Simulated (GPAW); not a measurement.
# CrN in GPAW: the effect of functional

Crystal: CrN.

```
CELL_PARAMETERS angstrom
2.93230 0.00000 0.00000
0.00000 2.93230 0.00000
0.00000 0.00000 4.13465
ATOMIC_POSITIONS crystal
Cr 0.50000 0.00000 0.26988
Cr 0.00000 0.50000 0.73012
N 0.00000 0.50000 0.23500
N 0.50000 0.00000 0.76501
```

The cell is a database's computed one.

Alike in all runs:

* Program: GPAW 26.7.0
* Task: band structure
* Cutoff: 800 eV
* Basis: pw
* k mesh: 6 × 6 × 4
* Occupations: fermi-dirac, width 0.05 eV
* Spin: collinear spin, ferromagnetic start
* Starting moments: [3.0, 3.0, 0.0, 0.0] μB

Task: One run gave: pressure -11.5 GPa; moment 4.43 μB; largest force 0.24 eV/Å. Which functional did it use?
A. LDA
B. PBEsol
C. r2SCAN

Result: B.

```csv
functional,potentials or basis,pressure (GPa),moment (μB),largest force (eV/Å)
r2SCAN,GPAW PAW data sets (gpaw-data 1.2.1),7.9,5.75,1.62
PBEsol,PAW data sets generated in the run's folder for this functional,-11.5,4.43,0.24
LDA,the program's PAW data sets (release 1.2.1) made for this functional,-27.8,3.64,0.45
```

Caveats: all runs use coarse meshes; only a ferromagnetic start was run, and an antiferromagnetic order may lie lower in energy; the PAW data sets were made with another functional, which shifts forces and pressure a little (some runs).

Not every run made on this cell is shown here.

Wall time of the runs with 4 atoms in the input: PBEsol band structure, 1.9 min on one thread of Arm Neoverse V2; LDA band structure, 2.4 min on one thread of Arm Neoverse V2; r2SCAN band structure, 6 min on one thread of Arm Neoverse V1. This isn't a like-for-like benchmark. The hosts were shared with other jobs.
